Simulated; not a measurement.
This script drives the DFT code, driven from Python.

Script `soc.py`:
```python
# -*- coding: utf-8 -*-
'''What spin-orbit coupling does to the bands of AlAs.'''

import dft as az


def main():
    lattice = az.Lattice.of(
        (4.00239, 0.0, 0.0),
        (-2.0012, 3.46617, 0.0),
        (0.0, 0.0, 6.5778),
    )
    sites = [
        ('Al', (1 / 3, 2 / 3, 0.00068)),
        ('Al', (2 / 3, 1 / 3, 0.50068)),
        ('As', (1 / 3, 2 / 3, 0.37532)),
        ('As', (2 / 3, 1 / 3, 0.87532)),
    ]
    alas = az.Crystal(lattice=lattice)
    for symbol, position in sites:
        alas = alas.atom(symbol, position)

    job = (
        alas.calculation()
        .functional('pbesol')
        .kpoints(6, 6, 4)
        .occupations('Fermi-Dirac')
        .band_table()
    )
    for label, variant in (('scalar-relativistic', job), ('spin-orbit', job.spin(soc=True))):
        summary = variant.run().report
        zero = summary['band_edges_ev'][0] if summary.get('band_edges_ev') else summary['fermi_energy_ev']
        near = [round(e - zero, 3) for e in summary['eigenvalues_ev'][0] if abs(e - zero) < 4]
        print(label)
        print('  band edges (eV):', [round(e, 3) for e in summary.get('band_edges_ev') or []] or 'none reported')
        print('  levels at k =', summary['kpoints_frac'][0], 'within 4 eV of the zero:', near)


if __name__ == '__main__':
    main()
```

It is started by `python soc.py`. How long does it take on 1 thread of Arm Neoverse V1, with other jobs on the host, and how much memory does it need?

It took about 20 s, with a peak of 0.6 GiB, for 2 runs of the engine.

`python soc.py` gives:
```text
DeckWarning: basis.ecutwfc = 420 eV, auto-derived from the records' recommended cutoffs: set by Al (normal level)
scalar-relativistic
  band edges (eV): none reported
  levels at k = [0.0, 0.0, 0.0] within 4 eV of the zero: [-1.763, -1.763, -0.915, -0.792, -0.792, 0.926, 1.139, 3.161, 3.161]
spin-orbit
  band edges (eV): none reported
  levels at k = [0.0, 0.0, 0.0] within 4 eV of the zero: [-1.876, -1.876, -1.704, -1.704, -1.077, -1.077, -0.789, -0.789, -0.715, -0.715, 0.901, 0.901, 1.115, 1.115, 3.129, 3.129, 3.142, 3.142]
```
(Warnings from the package without file and line, repeats left out.)

Notes:
- The computed bands are complete only to about 2.2 eV above the Fermi level.
- This cell is a computed structure, which may not be the phase found in nature.
- Gaps and levels are Kohn-Sham values on a finite set of k-points.
- With spin-orbit coupling each level holds one electron and, with inversion or at time-reversal points, comes in pairs; a window in energy can cut a split set.
